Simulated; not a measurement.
The system is BaTiO3.

```xyz
5
Lattice="2.8274 1.6324 2.3184 -2.8274 1.6324 2.3184 0.0000 -3.2648 2.3184" Properties=species:S:1:pos:R:3 pbc="T T T"
Ba    0.0000    0.0000    0.0000
Ti    0.0000    0.0000    3.3698
O     1.3885   -0.8017    2.3988
O    -1.3885   -0.8017    2.3988
O     0.0000    1.6033    2.3988
```

Base run:

```yaml
Program: an electronic-structure code
Functional: PBEsol
Potentials_or_basis: all-electron LAPW, scalar-relativistic
Cutoff: 441 eV (chosen from the basis error)
Basis_error_allowed: 0.001 eV/atom
k_mesh: 7 × 7 × 7
Occupations: fermi-dirac, width 0.05 eV
Spin: no spin polarisation
```

Its results: band gap on the k mesh 2.45 eV, indirect (least direct gap 2.75 eV); pressure -1.2 GPa; largest force 0.144 eV/Å.

The run is repeated on the same cell with these changes: functional from PBEsol to r2SCAN; basis error allowed from 0.001 eV/atom to 0.002 eV/atom. What comes out?

Band gap on the k mesh 2.85 eV, indirect (least direct gap 3.16 eV); pressure 1.8 GPa; largest force 0.133 eV/Å.

Caveats: spin-orbit coupling is left out, which moves the levels of the heavy elements; an odd mesh through Γ misses points on the zone boundary, where band edges often lie (some runs).

Wall-clock times with 5 atoms in the input: PBEsol single point, 32 s on 4 threads of Intel Xeon Platinum 8375C (Ice Lake); r2SCAN band structure, 52 s on 4 threads of Intel Xeon at 2.5 GHz (Skylake/Cascade Lake). This isn't a like-for-like benchmark. The hosts were shared, and the program was a development build.
